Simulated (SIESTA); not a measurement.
The system is BaO2.

```
Ba O
1.0
    -1.90080    1.90080    3.38930
     1.90080   -1.90080    3.38930
     1.90080    1.90080   -3.38930
Ba O
1 2
Direct
  0.00000 0.00000 0.00000
  0.60930 0.60930 0.00000
  0.39070 0.39070 0.00000
```

Base run:

| Quantity | Value |
| --- | --- |
| Program | SIESTA 5.4.2 |
| Functional | LDA |
| Potentials or basis | PseudoDojo 0.4 standard (LDA files) |
| Basis | DZP (energy shift 0.003 Ry; two zetas on semicore shells; d shell added on Ba) |
| Grid cutoff | 800 Ry |
| Energy shift | 0.003 Ry |
| k mesh | 10 × 10 × 10 |
| Occupations | fermi-dirac, width 0.05 eV |
| Spin | no spin polarisation |

Its results: band gap on the k mesh 1.87 eV, direct; pressure -3.1 GPa; largest force 0.153 eV/Å.

The run is repeated on the same cell with these changes: functional from LDA to PBEsol; potentials or basis from PseudoDojo 0.4 standard (LDA files) to PseudoDojo 0.4 standard (PBEsol files). What comes out?

Band gap on the k mesh 1.92 eV, direct; pressure 0.3 GPa; largest force 0.096 eV/Å.

Caveats: this set's barium file shifts pressures by up to 1 GPa against other sets; spin-orbit coupling is left out, which moves the levels of the heavy elements; the basis of atomic orbitals isn't converged, which shifts pressures, moduli and gaps.

Wall times with 3 atoms in the input: LDA band structure, 68 s; PBEsol band structure, 71 s. They ran on one thread of Arm Neoverse V1. Launch command: `siesta < BaO2.fdf > BaO2.out 2>&1`. Each time covers all that its run computed. The hosts were shared with other jobs.
